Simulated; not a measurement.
## TaNO, one structure, two calculations

Cell: a structure deposited in the COD, ions relaxed with PBE at fixed cell.

Space group P2_1/c (No. 14); a = 4.9900, b = 5.0500, c = 5.2000 Å, β = 99.80°.

```csv
site,Wyckoff,site symmetry,x,y,z
Ta,4e,1,0.2938,0.0456,0.2159
N,4e,1,0.4428,0.7559,0.4798
O,4e,1,0.0621,0.3258,0.3467
```

One atom of each set is listed.

First run. Computed with an electronic-structure code: DFT, PBE, plane waves and PAW, scalar-relativistic, 420 eV cutoff, Γ-centred 6×6×6 k-points, Fermi–Dirac smearing 0.02 eV.

```
site  V_zz (10²¹ V/m²)     η
  Ta            -13.25  0.80
   N              1.12  0.48
   O             -2.94  0.87
```

Second run. The same atoms and settings, except that the functional is r2SCAN and the cutoff is 500 eV.

Question: Given the first result, estimate the second.

Answer: 

```tsv
site	V_zz	η	change of V_zz
Ta	-13.12	0.81	+0.13
N	1.09	0.52	-0.03
O	-3.09	0.90	-0.15
```

The largest change of V_zz is on O, from -2.94 to -3.09. The whole tensor moves most on Ta, by 0.30 along its most changed direction. In per cent, |V_zz| changes by -1 on Ta, -3 on N, +5 on O (all sites that start above 0.5).

Without spin–orbit coupling the gradients at and beside Ta can be off by some per cent, at some sites by more. With these PAW files V_zz is typically within 2 to 3 % of all-electron values, but misses above 10 % occur on Ta.

Run times: of two timed runs behind this (inputs of 12 atoms), the shorter took 33 s of wall time and the longer 47 s, on 4 threads of Arm Neoverse V1 or Intel Xeon Platinum 8259CL (Skylake/Cascade Lake). Launch command: `dft run input.yaml --threads 4 --pin off --max-ram 8192MiB --backend cpu --events-out ev --progress --plain --runs-dir out`. The hosts were shared, so the times are rough. The program was a development build.
